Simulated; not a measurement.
# MgSc: moving Sc off its site

MgSc, Pm-3m, a = 3.596 Å (as given, not relaxed at this level: -3.5 GPa). The structure is a Materials Project entry; whether it is the stable form wasn't checked. The program: LDA, PAW, 420 eV, Γ-centred 14×14×14 mesh on 2 atoms, Gaussian smearing 0.15 eV; no spin polarisation.

```xyz
2
Lattice="3.5965 0.0000 0.0000 0.0000 3.5965 0.0000 0.0000 0.0000 3.5965" Properties=species:S:1:pos:R:3 pbc="T T T"
Mg    0.0000    0.0000    0.0000
Sc    1.7982    1.7982    1.7982
```

Atom 2 (Sc) moves by x along the unit vector (0.577, 0.577, 0.577), with its periodic images; all else is held. y is the free energy of the cell over the start, F the force along the path summed over the moved atoms. Symmetry makes y even in x.

| x (Å) | y (meV) | F (eV/Å) |
| --- | --- | --- |
| -0.200 | 71.3 | 0.73 |
| -0.100 | 17.6 | 0.35 |
| 0.000 | 0.0 | 0.00 |
| 0.050 | 4.4 | -0.18 |
| 0.125 | ? | ? |
| 0.150 | 39.8 | -0.54 |
| 0.175 | 54.4 | -0.63 |

Q: Fit y = c2 x² + c4 x⁴ to the energies of the other rows, give the force constant, and predict energy and force of the missing row.

A: Least squares on the rows shown. y = 1753 x² + 746.9 x⁴. The force constant is 2 c2 = 3.51 eV/Å², for the cell as given, at -3.5 GPa (for all images moving together, not for a lone atom). With two atoms in a cubic cell this is the optical mode at Γ (in a metal it hangs on mesh and smearing): ω = 521.5 √(2 c2/μ) = 246 cm⁻¹ for μ = 15.78 u. The force −dy/dx at the missing row is -0.44 eV/Å (computed -0.44). At x = 0.125 the fit asked for gives 27.6 meV. The run gave 27.6 meV, the same to the digits shown.

Cost: 7 of the runs behind this (LDA single point; inputs of 2 atoms) needed 4.8 to 18 s of wall time each (median 18 s), on one thread (processor not recorded). The program was a development build.
